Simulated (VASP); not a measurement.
# VO2 (P-1) in VASP: single point with PBE

Aim: the single point of VO2 with PBE.

Everything below comes from runs of VASP 6.6.1. Logs are shortened: lines on timing, memory, paths and dates and some standing lists are left out, and cuts for length are marked.

### Step 1. Starting point

The typed cell holds 12 atoms: a = 2.933 Å, b = 7.360 Å, c = 7.415 Å, α = 88.48°, β = 80.02°, γ = 81.12°.

The cell comes from a database or a generator and needn't be the stable form of this composition.

### Step 2. Single point, PBE, collinear spin, ferromagnetic start

File INCAR:

```
SYSTEM = VO2
PREC = Accurate
ENCUT = 520
EDIFF = 1E-6
ISMEAR = 0
SIGMA = 0.014
LREAL = .FALSE.
LASPH = .TRUE.
NELM = 120
ALGO = Normal
ISIF = 2
LWAVE = .FALSE.
LCHARG = .FALSE.
ISPIN = 2
MAGMOM = 2 2 2 2 0 0 0 0 0 0 0 0
LORBIT = 11
LMAXMIX = 4
GGA = PE
```

File KPOINTS:

```
Automatic mesh
0
G
  9 4 4
  0 0 0
```

File POSCAR:

```
VO2
1.0
    2.9329758316      0.0000000000      0.0000000000
    1.1360450753      7.2714389683      0.0000000000
    1.2852847773     -0.0014234636      7.3028941829
V O
4 8
Direct
    0.3329010000      0.8188680000      0.4814250000
    0.8263880000      0.5185210000      0.8194710000
    0.1736120000      0.4814790000      0.1805290000
    0.6670990000      0.1811320000      0.5185750000
    0.2148120000      0.6341700000      0.9461700000
    0.8240000000      0.9461110000      0.3663330000
    0.7851880000      0.3658300000      0.0538300000
    0.1760000000      0.0538890000      0.6336670000
    0.1300160000      0.2962240000      0.3805010000
    0.5186040000      0.6210170000      0.2937060000
    0.4813960000      0.3789830000      0.7062940000
    0.8699840000      0.7037760000      0.6194990000
```

Potentials or basis: VASP PAW PBE potentials, release 64 (V_sv, O).

The run is started by

```
$ cat potpaw_PBE.64/V_sv/POTCAR potpaw_PBE.64/O/POTCAR > POTCAR
$ mpirun -np 1 vasp_std > vasp.out
```

OUTCAR:

```text
SYSTEM = VO2
   PREC = Accurate
   ENCUT = 520
   EDIFF = 1E-6
   ISMEAR = 0
   LREAL = .FALSE.
   LASPH = .TRUE.
   NELM = 120
   ISIF = 2
   ISPIN = 2
   LORBIT = 11
   GGA = PE

 ion  position               nearest neighbor table
   1  0.333  0.819  0.481-  12 1.85   6 1.90   6 1.95  10 1.99   8 2.04  12 2.09
   2  0.826  0.519  0.819-  11 1.86   5 1.90   5 1.95  12 1.99   7 2.04  11 2.08
   3  0.174  0.481  0.181-  10 1.86   7 1.90   7 1.95   9 1.99   5 2.04  10 2.08
   4  0.667  0.181  0.519-   9 1.85   8 1.90   8 1.95  11 1.99   6 2.04   9 2.09
   5  0.215  0.634  0.946-   2 1.90   2 1.95   3 2.04
   6  0.824  0.946  0.366-   1 1.90   1 1.95   4 2.04
   7  0.785  0.366  0.054-   3 1.90   3 1.95   2 2.04
   8  0.176  0.054  0.634-   4 1.90   4 1.95   1 2.04
   9  0.130  0.296  0.381-   4 1.85   3 1.99   4 2.09
  10  0.519  0.621  0.294-   3 1.86   1 1.99   3 2.08
  11  0.481  0.379  0.706-   2 1.86   4 1.99   2 2.08
  12  0.870  0.704  0.619-   1 1.85   2 1.99   1 2.09

  LATTYP: Found a triclinic cell.
 ALAT       =     7.4901792243
 B/A-ratio  =     1.3761644878
 C/A-ratio  =     0.3915761885
 COS(alpha) =     0.0144784415
 COS(beta)  =     0.2399049078
 COS(gamma) =     0.6884425336

  Lattice vectors:

 A1 = (  -1.7969307563,   7.2714389683,   0.0000000000)
 A2 = (  -0.1492397020,   7.2728624319,  -7.3028941829)
 A3 = (  -2.9329758316,   0.0000000000,   0.0000000000)

Analysis of symmetry for initial positions (statically):
=====================================================================
 Subroutine PRICEL returns:
 Original cell was already a primitive cell.

 Routine SETGRP: Setting up the symmetry group for a
 triclinic supercell.

 Subroutine GETGRP returns: Found  2 space group operations
 (whereof  2 operations were pure point group operations)
 out of a pool of  2 trial point group operations.

The static configuration has the point symmetry S_2 .

Analysis of symmetry for dynamics (positions and initial velocities):
=====================================================================
 Subroutine PRICEL returns:
 Original cell was already a primitive cell.

 Routine SETGRP: Setting up the symmetry group for a
 triclinic supercell.

 Subroutine GETGRP returns: Found  2 space group operations
 (whereof  2 operations were pure point group operations)
 out of a pool of  2 trial point group operations.

[... 188 lines left out ...]
 fundamental gap:      0.0070336402
 Fermi energy:         3.2571870048

 spin component 1

 k-point     1 :       0.0000    0.0000    0.0000
  band No.  band energies     occupation
      1     -62.8087      1.00000
      2     -62.7933      1.00000
      3     -62.7920      1.00000
      4     -62.7767      1.00000
      5     -36.7184      1.00000
      6     -36.6946      1.00000
[... 1549 lines left out ...]
     61       5.7109      0.00000
     62       5.7525      0.00000

 [... further k-points ...]

 spin component 2

 k-point     1 :       0.0000    0.0000    0.0000
  band No.  band energies     occupation
      1     -61.6889      1.00000
      2     -61.6728      1.00000
      3     -61.6683      1.00000
      4     -61.6523      1.00000
      5     -35.8202      1.00000
      6     -35.8133      1.00000
[... 1549 lines left out ...]
     61       6.2617      0.00000
     62       6.3163      0.00000

 [... further k-points ...]

 [bands above 62 left out]

------------------------ aborting loop because EDIFF is reached ----------------------------------------

  FORCE on cell =-STRESS in cart. coord.  units (eV):
  Direction    XX          YY          ZZ          XY          YZ          ZX
  --------------------------------------------------------------------------------------
  -------------------------------------------------------------------------------------
  Total       -7.6620750     -5.2695267     -5.4537445      3.0758755      0.0739298      0.7690834
  in kB      -78.8193998    -54.2073696    -56.1024101     31.6413849      0.7605120      7.9115238
  external PRESSURE =     -63.0430598 kB  Pullay stress =       0.0000000 kB

 VOLUME and BASIS-vectors are now :
 -----------------------------------------------------------------------------
  energy-cutoff  :      520.00
  volume of cell :      155.75
      direct lattice vectors                 reciprocal lattice vectors
     2.932975832  0.000000000  0.000000000     0.340950644 -0.053268040 -0.060016548
     1.136045075  7.271438968  0.000000000     0.000000000  0.137524361  0.000026806
     1.285284777 -0.001423464  7.302894183     0.000000000  0.000000000  0.136932013

 POSITION                                       TOTAL-FORCE (eV/Angst)
 -----------------------------------------------------------------------------------
      2.52543      5.95366      3.51580        -0.117056     -0.103288     -0.470731
      4.06609      3.76923      5.98451        -0.221888      0.504020     -0.185801
      1.28821      3.50079      1.31838         0.221888     -0.504020      0.185801
      2.82888      1.31635      3.78710         0.117056      0.103288      0.470731
      2.56658      4.60998      6.90978         0.413699     -0.489530      0.079162
      3.96244      6.87907      2.67529         0.387372      0.085469      0.478673
      2.78772      2.66003      0.39311        -0.413699      0.489530     -0.079162
      1.39187      0.39095      4.62760        -0.387372     -0.085469     -0.478673
      1.20691      2.15343      2.77876         0.202523      0.342730     -0.387116
      2.60405      4.51527      2.14490         0.151510      0.332311      0.294214
      2.75025      2.75475      5.15799        -0.151510     -0.332311     -0.294214
      4.14740      5.11658      4.52414        -0.202523     -0.342730      0.387116
 -----------------------------------------------------------------------------------
    total drift:                               -0.000000      0.000000     -0.000000

  FREE ENERGIE OF THE ION-ELECTRON SYSTEM (eV)
  ---------------------------------------------------
  free  energy   TOTEN  =      -102.9426911731 eV

  energy  without entropy=     -102.9421471924  energy(sigma->0) =     -102.94241918

 total charge

# of ion       s       p       d       tot
------------------------------------------
    1        2.264   6.301   2.885  11.449
    2        2.264   6.301   2.882  11.447
    3        2.264   6.301   2.882  11.447
    4        2.264   6.301   2.885  11.449
    5        1.579   3.426   0.000   5.006
    6        1.579   3.427   0.000   5.006
    7        1.579   3.426   0.000   5.006
    8        1.579   3.427   0.000   5.006
    9        1.571   3.442   0.000   5.013
   10        1.571   3.443   0.000   5.013
   11        1.571   3.443   0.000   5.013
   12        1.571   3.442   0.000   5.013
--------------------------------------------------
tot         21.656  52.679  11.533  85.868

 magnetization (x)

# of ion       s       p       d       tot
------------------------------------------
    1        0.012   0.009   1.047   1.068
    2        0.012   0.010   1.042   1.063
    3        0.012   0.010   1.042   1.063
    4        0.012   0.009   1.047   1.068
    5       -0.001  -0.035   0.000  -0.036
    6       -0.001  -0.034   0.000  -0.035
    7       -0.001  -0.035   0.000  -0.036
    8       -0.001  -0.034   0.000  -0.035
    9       -0.002  -0.082   0.000  -0.084
   10       -0.002  -0.080   0.000  -0.083
   11       -0.002  -0.080   0.000  -0.083
   12       -0.002  -0.082   0.000  -0.084
--------------------------------------------------
tot          0.035  -0.426   4.178   3.788
```

Wall time 15 min (1 thread of Intel Xeon 6975P-C (Granite Rapids), shared host); peak memory 0.98 GiB.

What came out:

```
Free energy                                           : -102.9427 eV
Pressure                                              : -6.3 GPa
Largest force                                         : 0.646 eV/Å
Band gap on the k mesh                                : none (metal or under the smearing width)
Net moment                                            : 4.00 μB per cell
Site moments                                          : V +1.07, +1.06; O -0.04, -0.08 μB
Valence electrons inside the program's atomic spheres : V 11.45; O 5.01
```

Forces on the atoms (eV/Å):
```
V   -0.117 -0.103 -0.471
V   -0.222  0.504 -0.186
V    0.222 -0.504  0.186
V    0.117  0.103  0.471
O    0.414 -0.490  0.079
O    0.387  0.085  0.479
O   -0.414  0.490 -0.079
O   -0.387 -0.085 -0.479
O    0.203  0.343 -0.387
O    0.152  0.332  0.294
O   -0.152 -0.332 -0.294
O   -0.203 -0.343  0.387
```

Levels at points of the mesh, in eV from the Fermi level:
Spin up:
```tsv
k point	band 48	band 49	band 50	band 51	band 52	band 53	band 54	band 55	band 56	band 57
(0.00, 0.00, 0.00)	-2.11	-0.37	-0.23	-0.19	-0.19	-0.04	0.08	0.09	0.14	0.64
(0.00, 0.50, 0.00)	-2.01	-0.39	-0.33	-0.29	-0.21	0.02	0.04	0.13	0.21	0.42
(0.00, 0.00, 0.50)	-2.01	-0.45	-0.27	-0.22	-0.18	-0.04	0.05	0.16	0.22	0.34
(0.00, 0.50, 0.50)	-1.99	-0.57	-0.16	-0.15	-0.13	-0.12	0.02	0.12	0.19	0.26
```
Spin down:
| k point | band 45 | band 46 | band 47 | band 48 | band 49 | band 50 | band 51 | band 52 |
| --- | --- | --- | --- | --- | --- | --- | --- | --- |
| (0.00, 0.00, 0.00) | -2.37 | -2.31 | -2.19 | -2.16 | 0.56 | 0.81 | 0.82 | 0.88 |
| (0.00, 0.50, 0.00) | -2.54 | -2.53 | -2.12 | -2.05 | 0.59 | 0.65 | 0.83 | 0.93 |
| (0.00, 0.00, 0.50) | -2.57 | -2.55 | -2.10 | -2.05 | 0.62 | 0.63 | 0.81 | 0.94 |
| (0.00, 0.50, 0.50) | -2.59 | -2.53 | -2.30 | -2.02 | 0.67 | 0.70 | 0.76 | 0.89 |

Caveat: semilocal functionals often make such compounds metallic where correlation or magnetic order opens a gap, which also shifts bond lengths. With open d or f shells a metallic result of PBE can be an artefact of self-interaction; +U or a hybrid may open a gap.
